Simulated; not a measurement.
## NaRhO2: computed properties

Theory: DFT r2SCAN, scalar-relativistic, plane waves, PAW.

Plane waves to 500 eV, a k mesh through Γ of 12×12×12 on the computed 4-atom cell and Gaussian smearing (0.02 eV); no spin polarisation.

The structure is relaxed at this level of theory with its symmetry kept. Whether it is the stable form of this composition wasn't checked.

```cif
data_structure
_symmetry_space_group_name_H-M 'R-3m:H'
_symmetry_Int_Tables_number 166
_cell_length_a 3.1162
_cell_length_b 3.1162
_cell_length_c 15.3214
_cell_angle_alpha 90.000
_cell_angle_beta 90.000
_cell_angle_gamma 120.000
_cell_volume 128.85
loop_
_atom_site_label
_atom_site_type_symbol
_atom_site_symmetry_multiplicity
_atom_site_Wyckoff_symbol
_atom_site_fract_x
_atom_site_fract_y
_atom_site_fract_z
_atom_site_occupancy
Na1 Na 3 a 0.00000 0.00000 0.00000 1
Rh1 Rh 3 b 0.66667 0.33333 0.83333 1
O1 O 6 c 0.33333 0.66667 0.90034 1
```

```
Space group                                                                                                                                 : R-3m (No. 166)
Volume per atom                                                                                                                             : 10.74 Å³
Formation energy from the elements' standard states (uncorrected)                                                                           : -1.351 eV/atom
Generalised Kohn–Sham band gap                                                                                                              : 1.72 eV, indirect from (0.339, 0.339, 0.490) to (0.247, 0.247, -0.471)
Löwdin character of the top 1 eV of the valence band                                                                                        : Rh 4d 74 %, O 2p 24 %
Löwdin character of the lowest 1 eV of the conduction band                                                                                  : Rh 4d 60 %, O 2p 31 %
Electron masses at the edge by Cartesian direction of the standard setting (m_e; degenerate bands sorted by energy; no spin-orbit coupling) : x: 1.3; y: 0.58; z: 1.1
Hole masses at the edge by Cartesian direction of the standard setting (m_e; degenerate bands sorted by energy; no spin-orbit coupling)     : x: 5.9; y: 2.5; z: 7.8
Bulk modulus                                                                                                                                : 129 GPa
Its pressure derivative                                                                                                                     : 4.6
Bader charges (e)                                                                                                                           : Na (1 in the cell) 0.87, Rh (1 in the cell) 1.28, O (2 in the cell) -1.08
```

A ferromagnetic start lost its moments in a first run, so spin was left out; other magnetic orders weren't tried.

Cost: 8 runs of about 10 core-minutes in all, on Intel Xeon Platinum 8259CL (Skylake/Cascade Lake) (shared hosts).